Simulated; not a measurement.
SrMgSnP2O8: Mg-25 nuclear quadrupole resonance

Cell: a computed structure from the Materials Project (it need not be an observed phase), taken as it stands.

Space group P-1 (No. 2); a = 5.6114, b = 7.1536, c = 10.0563 Å, α = 107.49°, β = 104.79°, γ = 96.83°.

| site | Wyckoff | site symmetry | x | y | z |
| --- | --- | --- | --- | --- | --- |
| Sr | 2i | 1 | 0.8016 | 0.2489 | 0.0375 |
| Mg | 2i | 1 | 0.6210 | 0.2783 | 0.6384 |
| Sn | 2i | 1 | 0.9641 | 0.7529 | 0.5835 |
| P7 | 2i | 1 | 0.8458 | 0.8000 | 0.2135 |
| P9 | 2i | 1 | 0.4638 | 0.2672 | 0.2816 |
| O11 | 2i | 1 | 0.1202 | 0.3588 | 0.9182 |
| O12 | 2i | 1 | 0.5820 | 0.7509 | 0.2322 |
| O13 | 2i | 1 | 0.1210 | 0.9872 | 0.8028 |
| O14 | 2i | 1 | 0.7206 | 0.5812 | 0.6994 |
| O16 | 2i | 1 | 0.5109 | 0.8109 | 0.5856 |
| O18 | 2i | 1 | 0.6437 | 0.8944 | 0.8682 |
| O22 | 2i | 1 | 0.0655 | 0.8248 | 0.3540 |
| O24 | 2i | 1 | 0.7301 | 0.3827 | 0.2980 |

One atom of each set is listed.

The numbers come from a DFT calculation (PBE, plane waves and PAW, scalar-relativistic, 420 eV cutoff, Γ-centred 4×3×3 k-points, Fermi–Dirac smearing 0.02 eV).

Mg-25: I = 5/2, Q = 199.4 mb (year-2017 value). Static lattice, zero field.

Q: Predict the zero-field Mg-25 lines of each site.

A: For I = 5/2 and η = 0 the lines are 3|C_Q|/20 and twice that; η pulls their ratio below 2.

```tsv
site	atoms	V_zz (10²¹ V/m²)	C_Q (MHz)	η	line frequencies (MHz)
Mg	2	-1.73	-8.36	0.67	1.76, 2.34
```

The largest force is 0.3 eV/Å, so the atoms aren't at the calculated equilibrium and relaxing them would move these values.

A run of the calculation behind this (26 atoms in its input) took 2.2 min of wall time on one thread of Arm Neoverse V1. Command: `dft run input.yaml --threads 1 --pin off --max-ram 2560MiB --backend cpu --events-out ev --progress --plain --runs-dir out`. The host was shared, and the program was a development build.
